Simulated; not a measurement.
Runs of the program on Ag2O. It takes space group Pn-3m (No. 224, cubic). The conventional cell has a = 4.718 Å, b = 4.718 Å, c = 4.718 Å, α = 90.00°, β = 90.00°, γ = 90.00°. Around Ag (site symmetry -3m) lie 2 O at 2.04 Å. O (site symmetry -43m) is surrounded by 4 Ag at 2.04 Å.

| level | cell | target pressure (GPa) | gap on the mesh (eV) | pressure (GPa) | relaxed volume (Å³/atom) |
| --- | --- | --- | --- | --- | --- |
| LDA | relaxed | - | (a) | 0.0 | 16.62 |
| PBEsol | relaxed to 30 GPa | 30 | 0.44 | 30.0 | - |
| PBEsol | relaxed | - | none | 0.0 | 17.39 |
| PBE | relaxed | - | none | 0.0 | (b) |
| PBEsol | relaxed to 20 GPa | 20 | 0.31 | 20.0 | - |

Alike in all rows: task relaxation of cell and atoms; potentials or basis built-in PAW; no spin polarisation; k mesh 5 × 5 × 5; cutoff (eV) 420; smearing fermi-dirac 0.05 eV.

Problem. Estimate the missing entries.

Solution. (a) 0.11; (b) 18.58.

Caveats: the plane-wave basis is chosen anew once the cell has moved, so the energies of steps on either side of that aren't comparable; the PAW data sets come from PBE, with cores solved anew for the run's functional, which leaves a small shift of forces and pressure (some runs); odd divisions of the mesh miss points on the zone boundary, where band edges often lie, so the gap on the mesh can be too wide (some runs); the volume moved by over 15 % (some runs).

A k mesh can miss the band edges, and the runs leave out spin-orbit coupling on Ag.

A gap of «none» marks a metal or a gap under the smearing width.

Wall times with 6 atoms in the input: LDA cell relaxation, 11 s; PBEsol cell relaxation (3 runs), 7 to 14 s each; PBE cell relaxation, 12 s. They ran on 2 threads of Intel Xeon Platinum 8488C (Sapphire Rapids). Launch command: `dft run input.yaml --threads 2 --pin off --max-ram 5632MiB --backend cpu --events-out ev --progress --plain --runs-dir out`. Each time covers all that its run computed. The hosts were shared with other jobs. The program was a development build.
